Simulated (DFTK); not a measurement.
Here is a DFTK 0.8.2 calculation.

The input run.jl:

```julia
using DFTK
using PseudoPotentialData
using Unitful, UnitfulAtomic
using LinearAlgebra, Printf
include("save.jl")
disable_threading()

# lattice vectors are the columns
lattice = austrip(1u"Å") * [         4.198            0.0            0.0;
                      0.0          4.198            0.0;
                      0.0            0.0          4.198]
symbols   = [:Tl, :I]
positions = [[0.0, 0.0, 0.0],
             [0.5, 0.5, 0.5]]
pseudopotentials = PseudoFamily("dojo.nc.sr.pbesol.v0_4_1.standard.upf")
elements = Dict(s => ElementPsp(s, pseudopotentials) for s in unique(symbols))
atoms    = [elements[s] for s in symbols]

build_model(lattice, positions; symmetries=true) =
    model_DFT(lattice, atoms, positions;
              functionals=PBEsol(),
              temperature=austrip(0.05u"eV"),
              smearing=Smearing.FermiDirac(),
              symmetries)
Ecut  = 35.0  # hartree
kgrid = [6, 6, 6]
tol   = 1e-6
to_GPa = ustrip(uconvert(u"GPa", 1u"hartree/bohr^3"))

model = build_model(lattice, positions)
basis = PlaneWaveBasis(model; Ecut, kgrid)
display(basis)
scfres = self_consistent_field(basis;
                               tol,
                               nbandsalg=AdaptiveBands(model; n_bands_converge=15))
display(scfres.energies)
@printf "Fermi level: %.6f eV\n" ustrip(auconvert(u"eV", something(scfres.εF, NaN)))
forces = compute_forces_cart(scfres)
println("Forces (eV/Å)")
for (s, f) in zip(symbols, forces)
    @printf "%-3s %12.6f %12.6f %12.6f\n" s ustrip.(auconvert.(u"eV/Å", f))...
end
stress = compute_stresses_cart(scfres)
println("Stress (GPa)")
display(round.(stress * to_GPa; digits=4))
println("Levels at the first k-point (eV): ", round.(ustrip.(auconvert.(u"eV", scfres.eigenvalues[1][1:scfres.n_bands_converge])); digits=4))
save_scf!(scfres; forces, stress)
```

Potentials or basis: dojo.nc.sr.pbesol.v0_4_1.standard.upf (PBEsol).

Command:

```bash
$ julia --threads=1 run.jl  # save.jl only writes the numbers to a file and isn't shown; printed stress counts tension as positive; times include loading and compiling
```

Problem. What does it give for the band gap on the k mesh?

Solution. 1.52 eV, indirect (least direct gap 1.87 eV).

Problem. Estimate the pressure.

Solution. -0.9 GPa.

Caveat: spin-orbit coupling is left out, which as a rule narrows the gap of such compounds by several tenths of an eV. Expect the measured gap to be larger: semilocal functionals such as PBEsol lack the derivative discontinuity.

Cost: the PBEsol single point behind this (2 atoms in its input) took 5.7 min of wall time on one thread of Intel Xeon at 2.5 GHz (Skylake/Cascade Lake). The host was shared with other jobs.
